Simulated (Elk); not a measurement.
**SmCd: density and ELF between two neighbours**

```xyz
2
Lattice="3.7710 0.0000 0.0000 0.0000 3.7710 0.0000 0.0000 0.0000 3.7710" Properties=species:S:1:pos:R:3 pbc="T T T"
Sm    1.8855    1.8855    1.8855
Cd    0.0000    0.0000    0.0000
```

Atom numbers follow the list: Sm1, Cd2.

The geometry is COD entry 1524567, unchecked; take it as a test cell.

Semilocal functionals without a Hubbard term describe localised f shells poorly; where the shell is localised, the real material differs.

Runs of this kind can end on a higher state of the open shell or of the magnetic order, so this needn't be the ground state of the method.

No spin–orbit coupling, which matters for the heavy atoms here.

These are results of DFT, PBE, all-electron APW+lo, Dirac cores, scalar-relativistic bands (Elk 11.2.3 with local patches), not measurements.

The runs use a Γ-centred 9×9×9 k mesh, Fermi–Dirac smearing of 0.0272 eV, R·Kmax = 8 on the mean sphere radius, lmax = 10, spin-polarised from start moments Sm1 up, ending with a cell moment of 6.02 μB; no run of a second program bears this one out, and levels, gaps and moments can depend on Elk's basis and start.

The line runs from the nucleus of Cd2 to its nearest neighbour, Sm1 or a periodic image of it, 3.266 Å away.

Sphere radii: Sm 2.80, Cd 2.60 bohr.

The ELF can kink where the line crosses a sphere's surface.

Rows next to the minimum are withheld:

```tsv
x (Å)	density (e/Å³)	ELF	spin density (μB/Å³)
0.111	676	0.40	-0.0222
0.332	24.4	0.24	-0.00456
0.554	8.51	0.74	-0.00348
0.775	2.01	0.46	-0.00165
0.996	0.594	0.26	0.00089
1.218	0.259	0.23	0.00347
2.103	0.387	0.37	0.0633
2.325	1.08	0.67	0.199
2.546	3.02	0.59	0.727
2.768	10.9	0.38	3.07
2.989	90.6	0.72	13.1
```

Q: What are the place and value of the density minimum between the two nuclei?

A: 0.14 e/Å³, about 1.66 Å from Cd2, where the ELF is 0.14.

Run time: the Elk run behind this (2 atoms in its input) took 78 s of wall time on one thread (processor not recorded).
